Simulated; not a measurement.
# YGa₂: computed DOS

```cif
data_structure
_symmetry_space_group_name_H-M 'P6/mmm'
_symmetry_Int_Tables_number 191
_cell_length_a 4.2110
_cell_length_b 4.2110
_cell_length_c 4.1120
_cell_angle_alpha 90.000
_cell_angle_beta 90.000
_cell_angle_gamma 120.000
_cell_volume 63.15
loop_
_atom_site_label
_atom_site_type_symbol
_atom_site_symmetry_multiplicity
_atom_site_Wyckoff_symbol
_atom_site_fract_x
_atom_site_fract_y
_atom_site_fract_z
_atom_site_occupancy
Y1 Y 1 a 0.00000 0.00000 0.00000 1
Ga1 Ga 2 d 0.33333 0.66667 0.50000 1
```

The runs use the primitive cell with vectors (4.211, 0.000, 0.000), (-2.105, 3.647, 0.000), (0.000, 0.000, 4.112) Å, to which the k mesh refers.

The cell comes from COD entry 1523309, which wasn't checked; take it as a given geometry.

Spin polarisation is left out, and whether a magnetic state lies lower isn't shown here.

Computed with an electronic-structure code, DFT, LDA, all-electron LAPW, scalar-relativistic.

Sampling and basis: a Γ-centred 11×11×10 k mesh, Fermi–Dirac smearing of 0.03 eV, basis error target 1 meV/atom, no spin polarisation.

States per eV and cell, averaged over 0.6 eV, from -10.0 to 4.2 eV, with energies (bin centres) from the Fermi level; empty bins are left out. The partial columns, the largest 5 alone, are projections on Löwdin-orthogonalised atomic shells (those that the program's projection atoms carry: the occupied ones and, for some elements, an empty d or f shell; other empty shells have no column), summed over atoms of an element. Weights on diffuse s and p shells depend on that basis and aren't pure angular character.

```csv
E (eV),total,Y 4d,Ga 4p,Ga 4s,Y 5s,Y 4p
-9.8,0.06,0.00,0.00,0.04,0.02,0.00
-9.2,0.38,0.01,0.06,0.22,0.07,0.00
-8.6,0.73,0.04,0.15,0.45,0.06,0.01
-8.0,0.84,0.08,0.22,0.47,0.03,0.01
-7.4,1.08,0.15,0.30,0.58,0.01,0.02
-6.8,0.24,0.04,0.07,0.12,0.00,0.00
-6.2,0.47,0.06,0.20,0.19,0.01,0.00
-5.6,0.78,0.10,0.34,0.31,0.01,0.01
-5.0,0.56,0.08,0.25,0.22,0.00,0.01
-4.4,0.43,0.07,0.20,0.15,0.00,0.00
-3.8,0.60,0.09,0.34,0.12,0.04,0.00
-3.2,0.71,0.10,0.45,0.09,0.04,0.01
-2.6,1.38,0.21,0.96,0.10,0.07,0.02
-2.0,1.52,0.31,1.05,0.08,0.04,0.02
-1.4,1.79,0.42,1.26,0.04,0.03,0.03
-0.8,2.09,0.84,1.17,0.02,0.02,0.02
-0.2,1.53,0.88,0.59,0.02,0.01,0.00
0.4,1.10,0.76,0.29,0.02,0.00,0.00
1.0,0.42,0.28,0.10,0.03,0.00,0.00
1.6,1.74,0.94,0.39,0.30,0.04,0.00
2.2,2.00,1.17,0.40,0.31,0.05,0.00
2.8,2.45,1.57,0.37,0.28,0.13,0.00
3.4,3.57,2.48,0.49,0.27,0.21,0.00
4.0,3.53,2.26,0.54,0.28,0.34,0.00
```

(1) Which of the resolved shells contributes most within 0.3 eV of the Fermi level?

(2) Where is the centre of the filled Y 4d states between -14 eV and the top of the filled states?

Answers

(1) Y 4d, with 63 % of all states there; Ga 4p follows with 32 %.

(2) -2.09 eV from the Fermi level.

Run time: the run behind this (3 atoms in its input) took 1.9 min of wall time on one thread of Arm Neoverse V2, with a peak memory of 0.75 GiB. Launch command: `dft run input.yaml --threads 1 --pin off --max-ram 4096MiB --backend cpu --events-out ev --progress --plain --runs-dir out`. The host was shared, so the time is rough. The program was a development build.
